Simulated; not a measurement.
TiOs under pressure

The calculation used DFT PBE, scalar-relativistic, plane waves, PAW. Settings: 420 eV plane-wave cutoff, Γ-centred 14×14×14 mesh, Fermi-Dirac smearing of 0.15 eV. No spin polarisation. Phonons by linear response, acoustic sum rule imposed.

Relaxed structure:
```
Ti Os
1.0
     3.09453    0.00000    0.00000
     0.00000    3.09453    0.00000
     0.00000    0.00000    3.09453
Ti Os
1 1
Direct
  0.50000 0.50000 0.50000
  0.00000 0.00000 0.00000
```

In a metal, frequencies and elastic constants depend on the k mesh and the smearing, soft modes and shear constants most. Spin–orbit coupling is left out, which can shift energies with elements as heavy as these.

Optical modes at Γ (cm⁻¹) at zero pressure: 222.

Under hydrostatic pressure the same modes lie at 269 cm⁻¹. What is the pressure, and how much has the cell shrunk?

Answers

25 GPa; the volume is 8.1 % smaller.

Of two timed runs behind this (PBE phonon), the shorter took 22 s of wall time and the longer 25 s, on one thread (processor not recorded). The program was a development build.
